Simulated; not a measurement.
The system is KMnF3.

```
Mn K F
1.0
     4.18930    0.00000    0.00000
     0.00000    4.18930    0.00000
     0.00000    0.00000    4.18930
Mn K F
1 1 3
Direct
  0.00000 0.00000 0.00000
  0.50000 0.50000 0.50000
  0.00000 0.00000 0.50000
  0.00000 0.50000 0.00000
  0.50000 0.00000 0.00000
```

| Quantity | Value |
| --- | --- |
| Program | unnamed code |
| Task | single point |
| Functional | PBE |
| Potentials or basis | all-electron LAPW, scalar-relativistic |
| Cutoff | 378 eV (chosen from the basis error) |
| Basis error allowed | 0.001 eV/atom |
| k mesh | 6 × 6 × 6 |
| Occupations | fermi-dirac, width 0.05 eV |
| Spin | collinear spin, ferromagnetic start |
| Starting moments | [4.0, 0.0, 0.0, 0.0, 0.0] μB |

On this cell: pressure 3.1 GPa; largest force zero by symmetry; net moment 5.00 μB per cell; site moments Mn +4.47; K +0.00; F +0.08 μB; band gap on the k mesh 1.24 eV, indirect (least direct gap 2.04 eV).

The same run follows on a disturbed copy (atoms moved at random, drawn with an rms of 0.05 Å):

```
Mn K F
1.0
     4.18930    0.00000    0.00000
     0.00000    4.18930    0.00000
     0.00000    0.00000    4.18930
Mn K F
1 1 3
Direct
  0.00230 0.99593 0.00703
  0.50119 0.49799 0.50639
  0.99631 0.00010 0.50477
  0.99040 0.50142 0.00030
  0.49345 0.99289 0.99898
```

Task: What changes?

Result: The energy moves by +1.6 meV/atom; pressure 3.2 GPa; largest force 0.284 eV/Å; net moment 5.00 μB per cell; site moments Mn +4.45; K +0.00; F +0.08 μB; band gap on the k mesh 1.24 eV, indirect (least direct gap 2.04 eV).

Forces on the atoms (eV/Å):
```
Mn  -0.234  0.148 -0.061
K   -0.002 -0.005  0.002
F   -0.008  0.018 -0.001
F    0.010 -0.201  0.029
F    0.234  0.040  0.032
```

Stress tensor (GPa, compression positive):
```
 3.24  0.00 -0.01
 0.00  3.12  0.01
-0.01  0.01  3.10
```

Caveats: a cell with one magnetic atom can't hold antiferromagnetic order, which such compounds often take.

A k mesh can miss the band edges.

Time and hardware: of two timed runs behind this (PBE single point; inputs of 5 atoms), the shorter took 5.4 s of wall time and the longer 41 s, on 4 threads of AMD EPYC 9R45 (Zen 5). Launch command: `dft run input.yaml --threads 4 --pin off --max-ram 14336MiB --backend cpu --events-out ev --progress --plain --runs-dir out`. The hosts were shared, so the times are rough. The program was a development build.
